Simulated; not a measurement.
The system is CuO.

```
Cu O
1.0
     2.87950    0.00000    0.00000
     0.03907    2.87928    0.00000
     0.01750    0.01724    5.17634
Cu O
2 2
Direct
  0.00000 0.50000 0.00000
  0.50000 0.00000 0.50000
  0.99842 0.00167 0.74989
  0.00158 0.99833 0.25011
```

The cell comes from a database or a generator and needn't be the stable form of this composition.

Base run:

| Item | Value |
| --- | --- |
| Program | unnamed code |
| Functional | PBE |
| Potentials or basis | built-in PAW |
| Cutoff | 350 eV |
| Density cutoff | 1400 eV |
| k mesh | 9 × 9 × 5 |
| Occupations | fermi-dirac, width 0.05 eV |
| Spin | no spin polarisation |

Its results: band gap on the k mesh none (metal or under the smearing width); pressure 5.6 GPa; largest force 0.011 eV/Å.

Q: After a change of settings the same cell gave: band gap on the k mesh none (metal or under the smearing width); pressure -6.1 GPa; largest force 0.012 eV/Å. Which change was it?
A. functional from PBE to r2SCAN0; cutoff from 350 eV to 500 eV (not typed: the program's choice for these potentials); k mesh from 9 × 9 × 5 to 5 × 5 × 3
B. functional from PBE to LDA; cutoff from 350 eV to 420 eV (not typed: the program's choice for these potentials); hubbard terms from none to Cu d U = 4.5 eV; hubbard projectors from none to ortho-atomic (the default)
C. functional from PBE to r2SCAN0 form with a typed share of exact exchange; cutoff from 350 eV to 500 eV (not typed: the program's choice for these potentials); k mesh from 9 × 9 × 5 to 5 × 5 × 3
D. cutoff from 350 eV to 420 eV (not typed: the program's choice for these potentials); k mesh from 9 × 9 × 5 to 16 × 16 × 9

A: B.

Caveats: the run has no spin polarisation; the pressure holds a Pulay correction of +7.4 GPa for the finite cutoff (some runs); semilocal functionals often make such compounds metallic where correlation or magnetic order opens a gap, which also shifts bond lengths (some runs); the cutoff lies under the one recommended for these potentials (some runs); U without spin polarisation on a metal has little footing (some runs); the PAW data sets come from PBE, with cores solved anew for the run's functional, which leaves a small shift of forces and pressure (some runs).

Cost: 5 timed runs behind this (inputs of 4 atoms) took 5.3 s to 2 min of wall time each (median 14 s), on 2 threads of Arm Neoverse V1 or Arm Neoverse V2. For example: LDA+U band structure, 14 s; PBE single point (2 runs), 5.5 to 25 s each; r2SCAN0 single point, 2 min. Launch command: `dft run input.yaml --threads 2 --pin off --max-ram 5632MiB --backend cpu --events-out ev --progress --plain --runs-dir out`. Each time covers all that its run computed. The hosts were shared, so the times are rough. The program was a development build.
